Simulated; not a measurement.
# Nb2O5 (C2/m): a series of runs

The runs below take Nb2O5 through single point, with PBE.

Program: an electronic-structure code. These are calculated values, not measurements. Logs are shortened: lines on timing, memory, paths and dates and some standing lists are left out, and cuts for length are marked.

## (1) The crystal as given

The structure is monoclinic, space group C2/m (No. 12). Conventional cell: a = 13.007 Å, b = 3.859 Å, c = 4.019 Å, α = 90.00°, β = 90.84°, γ = 90.00°. Nb (site symmetry m) is surrounded by 4 O at 1.80 to 2.01 Å. O (site symmetry m) has 3 Nb at 2.01 to 2.21 Å as nearest neighbours. O (site symmetry 2/m) has 2 Nb at 1.92 Å as nearest neighbours. Around O (site symmetry m) lie 1 Nb at 1.80 Å.

The cell comes from a database or a generator and needn't be the stable form of this composition.

## (2) Single point, PBE

Input file input.yaml:

```yaml
crystal:
  lattice:
    - [6.50374274, -1.9294121456, 0.0]
    - [6.50374274, 1.9294121456, 0.0]
    - [-0.0588419204, 0.0, 4.0181868313]
  atoms:
    - { symbol: Nb, position: [0.14652102, 0.14652102, 0.06806072] }
    - { symbol: Nb, position: [0.85347898, 0.85347898, 0.93193928] }
    - { symbol: O, position: [0.31489838, 0.31489838, 0.99456797] }
    - { symbol: O, position: [0.68510162, 0.68510162, 0.00543203] }
    - { symbol: O, position: [0.0, 0.0, 0.0] }
    - { symbol: O, position: [0.149038, 0.149038, 0.51562655] }
    - { symbol: O, position: [0.850962, 0.850962, 0.48437345] }
hamiltonian:
  xc: pbe
  pseudopotentials: { kind: paw }
kpoints:
  mp_grid: { grid: [7, 7, 7] }
scf:
  occupations: { method: gaussian, width: 0.013 }
output:
  forces: true
  stress: true
  eigenvalues: true
```

Potentials or basis: built-in PAW.

Command:

```bash
$ dft run input.yaml --threads 4 --pin off --max-ram 11264MiB --backend cpu --events-out ev --progress --plain --runs-dir out
```

What it wrote:

```text
Warning: RAYON_NUM_THREADS=4 ignored (pool sized by the plan → 4); use --threads N
Engine: dft, aarch64-unknown-linux-gnu
Pseudopotentials: kind: paw
Pseudopotential: Nb, paw, valence charge 13, recommended cutoff 420 eV (normal), Nb.paw
Pseudopotential: O, paw, valence charge 6, recommended cutoff 420 eV (normal), O.paw
Functional definition: PBE
  parameter kappa = 0.804
  parameter beta = 0.06672455060314922
  exchange = pbe_x(kappa = kappa, mu = beta*pi^2/3)
  correlation = pbe_c(beta = beta)
Crystal: 7 atoms, lattice volume = 100.844 Å³
Basis set: ecut = 420 eV, 1981 PW (Γ), exchange–correlation on 96×96×54 points (8 copies of the dense FFT grid, shifted against one another)
Bands: 35, of which v1, the nominal top of the filled ones, is band 28 counted from 1 (27 counted from 0)
Symmetry: 4 space group operations
Space group: C2/m (ITA 12), of the structure as read, at distance tolerance 4.7e-5 Å
k-points: 100 of 343
Non-local potential: Nb, projectors of the file, l = 0: 3, l = 1: 2, l = 2: 2, l = 3: 1
Non-local potential: O, projectors of the file, l = 0: 2, l = 1: 2, l = 2: 1
PAW form: soft (Blöchl's): semilocal exchange-correlation on the pseudo side does not see the compensation charge
PAW one-centre angular grid: Nb, 590 points (default); XC on 64 Gauss nodes
PAW one-centre angular grid: O, 110 points (default); XC on 64 Gauss nodes
Initial density: superposition of atomic densities (neutral atoms: chi_scale 0, normalization atom), corrected by the library's trained network
Initial wavefunctions: pseudopotential atomic-orbital guess
Functional: x = pbe(κ = 0.804, μ = 0.2195149727645171), c = pbe(β = 0.06672455060314922)
SCF iter   1: F=—  HF=-11948.020796 eV  |F-HF|=—  |Δ(HF+E_count)|=         —  Δρ=4.07e-3  dr2=1.26e-2  ethr=1.77e-3  ⟨swp⟩=6.3  Hψ=14075  notcnv=0
preconditioner: auto → Resta (q_TF=auto, 2.474 Å⁻¹)  ε∞=6.0  [insulator: Δε(μ)=2.235 eV  Ē_g=10.473 eV  σ=0.013 eV  W_gap=1.00  n_scr=28 (ndim 8)  ℏωp=23.4 eV  f_vac=0.167  D(μ)=0.00/eV (n_scr^D=0)  ε∞_Penn≈6.0]
SCF iter   2: F=—  HF=-11948.021111 eV  |F-HF|=—  |Δ(HF+E_count)|=   3.15e-4  Δρ=2.08e-3  dr2=2.62e-3  ethr=2.26e-5  ⟨swp⟩=2.1  Hψ=6621  notcnv=0  defer=127
SCF iter   3: F=—  HF=-11948.021309 eV  |F-HF|=—  |Δ(HF+E_count)|=   1.98e-4  Δρ=1.02e-3  dr2=5.48e-4  ethr=4.67e-6  ⟨swp⟩=2.0  Hψ=5492  notcnv=0  defer=27
automatic band count: iteration 3 solves 34 bands in place of 35: the levels show a gap, and the empty bands left out lie too high to hold charge; the band table lists the bands solved (type scf.n_extra_bands for more)
SCF iter   4: F=—  HF=-11948.021656 eV  |F-HF|=—  |Δ(HF+E_count)|=   3.47e-4  Δρ=4.20e-4  dr2=1.38e-4  ethr=9.79e-7  ⟨swp⟩=2.7  Hψ=5772  notcnv=0  defer=27
SCF iter   5: F=—  HF=-11948.021714 eV  |F-HF|=—  |Δ(HF+E_count)|=   5.77e-5  Δρ=1.27e-4  dr2=1.38e-5  ethr=2.47e-7  ⟨swp⟩=2.0  Hψ=5068  notcnv=0  defer=27
SCF iter   6: F=—  HF=-11948.021455 eV  |F-HF|=—  |Δ(HF+E_count)|=   2.59e-4  Δρ=3.57e-5  dr2=1.36e-6  ethr=2.46e-8  ⟨swp⟩=2.1  Hψ=5794  notcnv=0  defer=27
SCF iter   7: F=—  HF=-11948.021457 eV  |F-HF|=—  |Δ(HF+E_count)|=   1.81e-6  Δρ=2.35e-5  dr2=4.86e-7  ethr=2.42e-9  ⟨swp⟩=2.0  Hψ=5368  notcnv=0  defer=27
SCF iter   8: F=-11948.021457 eV  HF=-11948.021457 eV  |F-HF|=2.84e-8  |Δ(HF+E_count)|=   6.78e-8  Δρ=7.06e-6  dr2=5.13e-8  ethr=1.79e-10  ⟨swp⟩=3.9  Hψ=13559  notcnv=0
SCF 1 converged in 8 iterations: F = -11948.021457 eV  dr2 = 5.13e-8
SCF converged after 8 iterations
Free energy (F): -11948.021457 eV
Harris-Foulkes:  -11948.021457 eV  (|F-HF|=2.84e-8)
Internal energy: -11948.021457 eV  (E = F + TS)
E sigma→0 (E₀):  -11948.021457 eV
Fermi energy:    7.091741 eV
--- Per-component energies (eV) ---
  E_band       = -499.351911
  E_kinetic    = 1657.098352
  E_local      = -4769.440063  (includes V_loc(G=0)·N_el)
  E_nonlocal   = 468.936636
  E_hartree    = 1713.076287
  E_xc         = -717.759255
  E_vxc        = -893.167021  (∫ρ·V_xc dr)
  E_paw        = -6933.370548  (= ΣΔE_a)
  E_vpaw       = -388.942105  (= ΣTr[D̂ρ^β])
  E_aug_tail   = 0.012213  (compensation charges beyond the density's cutoff)
  E_ewald      = -3366.575079
  E_smearing   = -0.000000  (= −TS)
  E_closure    = -0.000000  (closes the sum)
  Σ components = -11948.021457   (vs F -11948.021457, Δ=0.00e0)
--- Forces (eV/Å), atoms counted from 1 ---
  atom   1  Nb    -0.07891593     0.00000000     0.32559427
  atom   2  Nb     0.07891593     0.00000000    -0.32559427
  atom   3  O      0.07290446     0.00000000    -0.04381709
  atom   4  O     -0.07290446     0.00000000     0.04381709
  atom   5  O      0.00000000     0.00000000     0.00000000
  atom   6  O     -0.06204121     0.00000000    -0.52371947
  atom   7  O      0.06204121     0.00000000     0.52371947
  max |Σ_I F_I| component: 0.00e0 eV/Å
--- Stress (GPa, compression-positive) ---
       -1.755377       0.000000       0.015375
        0.000000      -1.563566       0.000000
        0.015374       0.000000      -3.046581
  P = ⅓ Tr σ = -2.1218 GPa (-21.218 kbar)
--- Band table (eV; the first three rows and the last of 100) ---
  k-point 0: bands = ["-48.8240", "-48.8036", "-25.1658", "-24.9709", "-24.9580", "-24.9370", "-24.8715", "-24.8653", "-11.6803", "-11.0919", "-10.4520", "-10.3769", "-10.3336", "1.5265", "1.5618", "1.6705", "3.2480", "3.2754", "3.7505", "3.9927", "4.1462", "4.2836", "4.5884", "4.6249", "4.8721", "4.9643", "5.1133", "5.2752", "8.4508", "8.7837", "9.0736", "10.2906", "10.4584", "11.0843"]
  k-point 1: bands = ["-48.8237", "-48.8033", "-25.1648", "-24.9927", "-24.9791", "-24.9361", "-24.8708", "-24.8655", "-11.6598", "-11.0858", "-10.4358", "-10.2361", "-10.1589", "1.5108", "1.5517", "1.6449", "2.7639", "3.2704", "3.3135", "3.8397", "3.9943", "4.1254", "4.4732", "4.6622", "4.7203", "4.7496", "4.8689", "5.2036", "8.7451", "9.1407", "9.4277", "10.4437", "10.5503", "11.0957"]
  k-point 2: bands = ["-48.8229", "-48.8026", "-25.1629", "-25.0415", "-25.0259", "-24.9343", "-24.8692", "-24.8651", "-11.6236", "-11.0751", "-10.4267", "-9.8512", "-9.7370", "1.3748", "1.5268", "1.5766", "2.1072", "2.2947", "2.6868", "3.2260", "3.6118", "3.9656", "4.1794", "4.3171", "4.4648", "4.8159", "4.8228", "5.5383", "9.2437", "9.8930", "10.1701", "10.8552", "10.9062", "11.1482"]
  k-point 99: bands = ["-48.8189", "-48.8041", "-25.0919", "-25.0872", "-25.0339", "-24.9997", "-24.9355", "-24.8810", "-11.3205", "-10.9900", "-10.4895", "-9.4733", "-9.3753", "0.7496", "0.9692", "1.2470", "1.3347", "2.2347", "2.4633", "2.7621", "3.5121", "3.5667", "3.9968", "4.0778", "4.3159", "5.0762", "5.3053", "5.8513", "9.0815", "10.2485", "10.5616", "10.8228", "10.9426", "11.4891"]
```

Run time: 5.2 s. Hardware: 4 threads of Arm Neoverse V1, shared host; peak memory 0.57 GiB.

What came out:

```yaml
Free_energy: -11948.0215 eV
Pressure: -2.1 GPa
Largest_force: 0.527 eV/Å
Band_gap_on_the_k_mesh: 2.27 eV, indirect (least direct gap 2.85 eV)
```

Forces on the atoms (eV/Å):
```
Nb  -0.079  0.000  0.326
Nb   0.079  0.000 -0.326
O    0.073  0.000 -0.044
O   -0.073  0.000  0.044
O    0.000  0.000  0.000
O   -0.062  0.000 -0.524
O    0.062  0.000  0.524
```

Stress tensor (GPa, compression positive):
```
-1.76  0.00  0.02
 0.00 -1.56  0.00
 0.02  0.00 -3.05
```

Levels at points of the mesh, in eV from the valence-band top:
| k point | band 25 | band 26 | band 27 | band 28 | band 29 | band 30 | band 31 | band 32 |
| --- | --- | --- | --- | --- | --- | --- | --- | --- |
| (0.00, 0.00, 0.00) | -1.09 | -0.99 | -0.85 | -0.68 | 2.49 | 2.82 | 3.11 | 4.33 |

Caveat: odd divisions of the mesh miss points on the zone boundary, where band edges often lie, so the gap on the mesh can be too wide; the pressure holds a Pulay correction of +0.6 GPa for the finite cutoff. A k mesh can miss the band edges.

## (3) Single point, PBE

Changes to input.yaml since step 2:

```diff
@@ -19,3 +19,3 @@
 scf:
-  occupations: { method: gaussian, width: 0.013 }
+  occupations: { method: gaussian, width: 0.014 }
 output:
```

Potentials or basis: built-in PAW.

Command:

```bash
$ dft run input.yaml --threads 4 --pin off --max-ram 11264MiB --backend cpu --events-out ev --progress --plain --runs-dir out
```

Wall time 5.2 s (4 threads of Arm Neoverse V1, shared host); peak memory 0.57 GiB.

It converged, with:

```yaml
Free_energy: -11948.0215 eV
Pressure: -2.1 GPa
Largest_force: 0.527 eV/Å
Band_gap_on_the_k_mesh: 2.27 eV, indirect (least direct gap 2.85 eV)
```

Forces in eV/Å, atoms in the order of the input:
```
Nb  -0.079  0.000  0.326
Nb   0.079  0.000 -0.326
O    0.073  0.000 -0.044
O   -0.073  0.000  0.044
O    0.000  0.000  0.000
O   -0.062  0.000 -0.524
O    0.062  0.000  0.524
```

Stress tensor (GPa, compression positive):
```
-1.76  0.00  0.02
 0.00 -1.56  0.00
 0.02  0.00 -3.05
```

Levels at points of the mesh, in eV from the valence-band top:
```
           k point  band 24  band 25  band 26  band 27  band 28  band 29  band 30  band 31  band 32  band 33
(0.00, 0.00, 0.00)    -1.33    -1.09    -0.99    -0.85    -0.68     2.49     2.82     3.11     4.33     4.50
```

Caveat: odd divisions of the mesh miss points on the zone boundary, where band edges often lie, so the gap on the mesh can be too wide; the pressure holds a Pulay correction of +0.6 GPa for the finite cutoff. A k mesh can miss the band edges.
